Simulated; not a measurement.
The system is TaC.

```xyz
2
Lattice="0.0000 2.2230 2.2230 2.2230 0.0000 2.2230 2.2230 2.2230 0.0000" Properties=species:S:1:pos:R:3 pbc="T T T"
Ta    0.0000    0.0000    0.0000
C     2.2230    2.2230    2.2230
```

Base run:

```yaml
Program: an electronic-structure code
Functional: RPBE
Potentials_or_basis: built-in PAW
Cutoff: "420 eV (not typed: the program's choice for these potentials)"
k_mesh: 10 × 10 × 10
Occupations: fermi-dirac, width 0.05 eV
Spin: no spin polarisation
```

Its results: band gap on the k mesh none (metal or under the smearing width); pressure 10.9 GPa.

Q: After a change of settings the same cell gave: band gap on the k mesh none (metal or under the smearing width); pressure 0.6 GPa. Which change was it?
A. functional from RPBE to HSE06; k mesh from 10 × 10 × 10 to 5 × 5 × 5
B. functional from RPBE to revPBE
C. functional from RPBE to PBE; occupations from fermi-dirac, width 0.05 eV to gaussian, width 0.011 eV
D. functional from RPBE to PBEsol

A: A.

Caveats: some runs use coarse meshes; spin-orbit coupling is left out, which moves the levels of the heavy elements; the PAW data sets come from PBE, with cores solved anew for the run's functional, which leaves a small shift of forces and pressure; the thresholds are loose for stress (some runs).

Run times: 7 timed runs behind this (inputs of 2 atoms) needed 0.69 to 64 s of wall time each (median 1.4 s), on 2 threads of Arm Neoverse V1. Among them: PBE single point, 0.69 s; PBEsol band structure, 1.4 s; revPBE band structure, 1.4 s; HSE06 band structure, 64 s. The times give a sense of scale, and aren't a controlled comparison. The hosts were shared, and the program was a development build.
